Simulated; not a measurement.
**Ca2AsI: stiffness from a series of strains**

```
CELL_PARAMETERS angstrom
2.19850 1.26930 7.43000
-2.19850 1.26930 7.43000
0.00000 -2.53861 7.43000
ATOMIC_POSITIONS crystal
Ca 0.23130 0.23130 0.23130
Ca 0.76870 0.76870 0.76870
As 0.50000 0.50000 0.50000
I 0.00000 0.00000 0.00000
```

Atoms are numbered in the order listed.

The cell is COD entry 1538039, as deposited and not checked against the literature; nothing was relaxed.

No spin–orbit coupling, which matters for the heavy atoms here.

Theory: DFT, PBEsol, all-electron LAPW, scalar-relativistic.

The runs use a Γ-centred 7×7×7 k mesh, Fermi–Dirac smearing of 0.03 eV, basis error target 1 meV/atom, no spin polarisation.

The strain is applied along the Cartesian axes of the cell as listed (γ is the engineering shear, twice εxy = εyz = εzx). Fractional coordinates are held (clamped ions).

σ is the change of stress from the unstrained cell, whose pressure is -1.42 GPa (positive in compression); in σ tension is positive, so slopes are stress–strain coefficients at that pressure.

Only quantities that a quadratic follows smoothly over the whole series are listed; rougher ones are left out.

```tsv
γ	σxy (GPa)	σyz (GPa)
-0.0200	-0.62	-0.53
-0.0100	-0.30	-0.26
0.0000	0.00	0.00
0.0200	0.55	0.48
```

**Question.** Fit the series and read off the stiffness at zero strain.

**Answer.** Least-squares fits y = p0 + p1 x + p2 x² to the rows give σxy (GPa): p1 = 29.2, p2 = -89; σyz (GPa): p1 = 25.3, p2 = -61.

**Question.** One run, at γ = 0.0100, is withheld. Predict its row.

**Answer.** The fits give 0.28, 0.25; the run gave 0.28, 0.25.

Run times: 5 timed runs behind this (inputs of 4 atoms) took 74 s to 3.4 min of wall time each (median 2.9 min), on one thread of Arm Neoverse V1. Launch command: `dft run input.yaml --threads 1 --pin off --max-ram 4096MiB --backend cpu --events-out ev --progress --plain --runs-dir out`. The hosts were shared, and the program was a development build.
